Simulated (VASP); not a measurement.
# In4Te3 in VASP: a series of runs, part 2 of 2

VASP 6.6.1.

### Step 4. Work function, PBE

Input file INCAR:

```
PREC = Accurate
ENCUT = 520
EDIFF = 1E-7
ISMEAR = -1
SIGMA = 0.05
LREAL = F
LASPH = T
NELM = 60
ALGO = Normal
ISIF = 2
LWAVE = F
LCHARG = F
LDIPOL = T
IDIPOL = 3
DIPOL = 0.5 0.5 0.500
GGA = PE
EFIELD = 0.3
LVHAR = T
LVACPOTAV = T
```

Input file KPOINTS:

```
Automatic mesh
0
Gamma
  7 7 1
```

Input file POSCAR:

```
In4Te3
1.0
    3.6100000000      0.0000000000      0.0000000000
    0.0000000000      3.6100000000      0.0000000000
    0.0000000000      0.0000000000     25.8300000000
In Te
4 3
Direct
    0.0000000000      0.0000000000      0.2903600465
    0.0000000000      0.0000000000      0.4301200155
    0.0000000000      0.0000000000      0.5698799845
    0.0000000000      0.0000000000      0.7096399535
    0.5000000000      0.5000000000      0.3602400310
    0.5000000000      0.5000000000      0.5000000000
    0.5000000000      0.5000000000      0.6397599690
```

Potentials or basis: VASP PAW PBE potentials, release 64 (In_d, Te).

Run with:

```console
$ cat potpaw_PBE.64/In_d/POTCAR potpaw_PBE.64/Te/POTCAR > POTCAR
$ mpirun -np 1 vasp_std > vasp.out
```

OUTCAR:

```text
PREC = Accurate
   ENCUT = 520
   EDIFF = 1E-7
   ISMEAR = -1
   LREAL = F
   LASPH = T
   NELM = 60
   ISIF = 2
   GGA = PE

 ion  position               nearest neighbor table
   1  0.000  0.000  0.290-   5 3.13   5 3.13   5 3.13   5 3.13   2 3.61
   2  0.000  0.000  0.430-   5 3.13   6 3.13   5 3.13   6 3.13   5 3.13   6 3.13   5 3.13   6 3.13
                             3 3.61   1 3.61
   3  0.000  0.000  0.570-   6 3.13   7 3.13   6 3.13   7 3.13   6 3.13   7 3.13   6 3.13   7 3.13
                             2 3.61   4 3.61
[... 656 lines left out ...]
  Total       11.5701757     11.5701757     11.2443994      0.0000000      0.0000000      0.0000000
  in kB       55.0695750     55.0695750     53.5190054      0.0000000      0.0000000      0.0000000
  external PRESSURE =      54.5527185 kB  Pullay stress =       0.0000000 kB

 VOLUME and BASIS-vectors are now :
 -----------------------------------------------------------------------------
  energy-cutoff  :      520.00
  volume of cell :      336.62
      direct lattice vectors                 reciprocal lattice vectors
     3.610000000  0.000000000  0.000000000     0.277008310  0.000000000  0.000000000
     0.000000000  3.610000000  0.000000000     0.000000000  0.277008310  0.000000000
     0.000000000  0.000000000 25.830000000     0.000000000  0.000000000  0.038714673

 POSITION                                       TOTAL-FORCE (eV/Angst)
 -----------------------------------------------------------------------------------
      0.00000      0.00000      7.50000         0.000000      0.000000     -0.823836
      0.00000      0.00000     11.11000         0.000000      0.000000      0.050345
      0.00000      0.00000     14.72000         0.000000     -0.000000     -0.062855
      0.00000      0.00000     18.33000        -0.000000      0.000000      0.776380
      1.80500      1.80500      9.30500         0.000000      0.000000     -0.363727
      1.80500      1.80500     12.91500         0.000000      0.000000     -0.008663
      1.80500      1.80500     16.52500         0.000000      0.000000      0.432356
 -----------------------------------------------------------------------------------
    total drift:                               -0.000000     -0.000000      0.000040

  FREE ENERGIE OF THE ION-ELECTRON SYSTEM (eV)
  ---------------------------------------------------
  free  energy   TOTEN  =       -18.8830555713 eV

  energy  without entropy=      -18.8508402251  energy(sigma->0) =      -18.86694790
```

OSZICAR:

```text
N       E                     dE             d eps       ncg     rms          rms(c)
DAV:   1     0.651193472437E+03    0.65119E+03   -0.31045E+04   872   0.163E+03
DAV:   2     0.637405103969E+02   -0.58745E+03   -0.57768E+03   900   0.409E+02
DAV:   3    -0.161822401417E+02   -0.79923E+02   -0.78485E+02  1012   0.187E+02
DAV:   4    -0.208847827453E+02   -0.47025E+01   -0.46663E+01  1128   0.444E+01
[... 39 lines left out ...]
DAV:  44    -0.188830633914E+02    0.21742E-05   -0.11449E-05  1020   0.276E-02    0.559E-02
DAV:  45    -0.188830611407E+02    0.22507E-05   -0.13082E-06  1032   0.751E-03    0.497E-02
DAV:  46    -0.188830577335E+02    0.34072E-05   -0.27464E-06  1134   0.164E-02    0.417E-02
DAV:  47    -0.188830556527E+02    0.20808E-05   -0.28444E-06   910   0.109E-02    0.259E-02
DAV:  48    -0.188830555713E+02    0.81382E-07   -0.56573E-07   820   0.429E-03
   1 F= -.18883056E+02 E0= -.18866948E+02  d E =-.322153E-01
```

stdout:

```text
POSCAR found type information on POSCAR InTe
 POSCAR found :  2 types and       7 ions
 scaLAPACK will be used
 LDA part: xc-table for (Slater+PW92), standard interpolation
 POSCAR, INCAR and KPOINTS ok, starting setup
 FFT: planning ... GRIDC
[... 28 lines left out ...]
|                                                                             |
|     Did not find any points to average over, which means that no vacuum     |
|     field-free region was found. Please increase the size of  your cell     |
|     in the dimension of the dipole correction to obtain accurate            |
|     workfunction values.                                                    |
|                                                                             |
 -----------------------------------------------------------------------------
```

Run time: 11 min. Hardware: 1 thread of Intel Xeon Platinum 8259CL at 2.50GHz (Skylake/Cascade Lake), shared host; peak memory 0.45 GiB.

Results:

- Free energy: -18.8831 eV
- Largest force: 0.824 eV/Å
- Band gap on the k mesh: none (metal or under the smearing width)

Forces on the atoms (eV/Å):
```
In   0.000  0.000 -0.824
In   0.000  0.000  0.050
In   0.000  0.000 -0.063
In   0.000  0.000  0.776
Te   0.000  0.000 -0.364
Te   0.000  0.000 -0.009
Te   0.000  0.000  0.432
```

Levels at points of the mesh, in eV from the Fermi level:
```
           k point  band 32  band 33  band 34  band 35  band 36  band 37  band 38  band 39
(0.00, 0.00, 0.00)    -1.08    -0.43    -0.39    -0.39     0.40     1.38     2.86     3.31
```

### Step 5. Work function, PBE

Input file INCAR:

```
SYSTEM = In4Te3
ADDGRID = .TRUE.
ALGO = Normal
DIPOL = 0.5 0.5 0.500
EDIFF = 1E-7
EFIELD = -0.3
ENCUT = 520
GGA = PE
IDIPOL = 3
ISIF = 2
ISMEAR = -1
LASPH = .TRUE.
LCHARG = .FALSE.
LDIPOL = .TRUE.
LREAL = .FALSE.
LVACPOTAV = .TRUE.
LVHAR = .TRUE.
LWAVE = .FALSE.
NELM = 60
PREC = Accurate
SIGMA = 0.05
```

Input file KPOINTS:

```
k-points
0
Monkhorst
  7 7 1
  0 0 0
```

POSCAR is that of step 4.

Potentials or basis: VASP PAW PBE potentials, release 64 (In_d, Te).

Run with:

```console
$ cat potpaw_PBE.64/In_d/POTCAR potpaw_PBE.64/Te/POTCAR > POTCAR
$ mpirun -np 1 vasp_std > vasp.out
```

OUTCAR:

```text
SYSTEM = In4Te3
   EDIFF = 1E-7
   ENCUT = 520
   GGA = PE
   ISIF = 2
   ISMEAR = -1
   LASPH = .TRUE.
   LREAL = .FALSE.
   NELM = 60
   PREC = Accurate

 ion  position               nearest neighbor table
   1  0.000  0.000  0.290-   5 3.13   5 3.13   5 3.13   5 3.13   2 3.61
   2  0.000  0.000  0.430-   5 3.13   6 3.13   5 3.13   6 3.13   5 3.13   6 3.13   5 3.13   6 3.13
                             3 3.61   1 3.61
   3  0.000  0.000  0.570-   6 3.13   7 3.13   6 3.13   7 3.13   6 3.13   7 3.13   6 3.13   7 3.13
                             2 3.61   4 3.61
   4  0.000  0.000  0.710-   7 3.13   7 3.13   7 3.13   7 3.13   3 3.61
[... 653 lines left out ...]
  Total       11.5617944     11.5617944     11.2142020      0.0000000     -0.0000000      0.0000000
  in kB       55.0296833     55.0296833     53.3752776      0.0000000     -0.0000000      0.0000000
  external PRESSURE =      54.4782147 kB  Pullay stress =       0.0000000 kB

 VOLUME and BASIS-vectors are now :
 -----------------------------------------------------------------------------
  energy-cutoff  :      520.00
  volume of cell :      336.62
      direct lattice vectors                 reciprocal lattice vectors
     3.610000000  0.000000000  0.000000000     0.277008310  0.000000000  0.000000000
     0.000000000  3.610000000  0.000000000     0.000000000  0.277008310  0.000000000
     0.000000000  0.000000000 25.830000000     0.000000000  0.000000000  0.038714673

 POSITION                                       TOTAL-FORCE (eV/Angst)
 -----------------------------------------------------------------------------------
      0.00000      0.00000      7.50000        -0.000000     -0.000000     -0.776481
      0.00000      0.00000     11.11000        -0.000000      0.000000      0.063117
      0.00000      0.00000     14.72000         0.000000      0.000000     -0.050987
      0.00000      0.00000     18.33000         0.000000      0.000000      0.823530
      1.80500      1.80500      9.30500         0.000000      0.000000     -0.432554
      1.80500      1.80500     12.91500         0.000000     -0.000000      0.008586
      1.80500      1.80500     16.52500         0.000000      0.000000      0.364788
 -----------------------------------------------------------------------------------
    total drift:                               -0.000000     -0.000000     -0.000017

  FREE ENERGIE OF THE ION-ELECTRON SYSTEM (eV)
  ---------------------------------------------------
  free  energy   TOTEN  =       -18.8831191131 eV

  energy  without entropy=      -18.8509404067  energy(sigma->0) =      -18.86702976
```

OSZICAR:

```text
N       E                     dE             d eps       ncg     rms          rms(c)
DAV:   1     0.651316476819E+03    0.65132E+03   -0.31014E+04   864   0.163E+03
DAV:   2     0.627150141775E+02   -0.58860E+03   -0.57733E+03   920   0.410E+02
DAV:   3    -0.162343747611E+02   -0.78949E+02   -0.77668E+02  1022   0.186E+02
DAV:   4    -0.208857535925E+02   -0.46514E+01   -0.46254E+01  1120   0.447E+01
[... 51 lines left out ...]
DAV:  56    -0.188831185151E+02   -0.48119E-06   -0.79058E-08   536   0.372E-03    0.261E-03
DAV:  57    -0.188831187549E+02   -0.23985E-06   -0.26459E-08   554   0.187E-03    0.602E-04
DAV:  58    -0.188831189261E+02   -0.17115E-06   -0.11374E-08   546   0.104E-03    0.774E-04
DAV:  59    -0.188831190620E+02   -0.13596E-06   -0.42391E-09   538   0.562E-04    0.810E-04
DAV:  60    -0.188831191131E+02   -0.51082E-07   -0.20971E-09   564   0.331E-04
   1 F= -.18883119E+02 E0= -.18867030E+02  d E =-.321787E-01
```

stdout:

```text
POSCAR found type information on POSCAR InTe
 POSCAR found :  2 types and       7 ions
 scaLAPACK will be used
 LDA part: xc-table for (Slater+PW92), standard interpolation
 POSCAR, INCAR and KPOINTS ok, starting setup
 FFT: planning ... GRIDC
[... 28 lines left out ...]
|                                                                             |
|     Did not find any points to average over, which means that no vacuum     |
|     field-free region was found. Please increase the size of  your cell     |
|     in the dimension of the dipole correction to obtain accurate            |
|     workfunction values.                                                    |
|                                                                             |
 -----------------------------------------------------------------------------
```

It took 16 min on 1 thread of Intel Xeon Platinum 8259CL at 2.50GHz (Skylake/Cascade Lake), shared host; peak memory 0.66 GiB.

Results:

```
Free energy   : -18.8831 eV
Largest force : 0.824 eV/Å
```

Forces in eV/Å, atoms in the order of the input:
```
In   0.000  0.000 -0.776
In   0.000  0.000  0.063
In   0.000  0.000 -0.051
In   0.000  0.000  0.824
Te   0.000  0.000 -0.433
Te   0.000  0.000  0.009
Te   0.000  0.000  0.365
```

Levels at points of the mesh, in eV from the Fermi level:
```tsv
k point	band 32	band 33	band 34	band 35	band 36	band 37	band 38	band 39
(0.00, 0.00, 0.00)	-1.08	-0.43	-0.39	-0.39	0.40	1.38	2.85	3.31
```

The run has no spin-orbit coupling, so splittings on Te are missing.
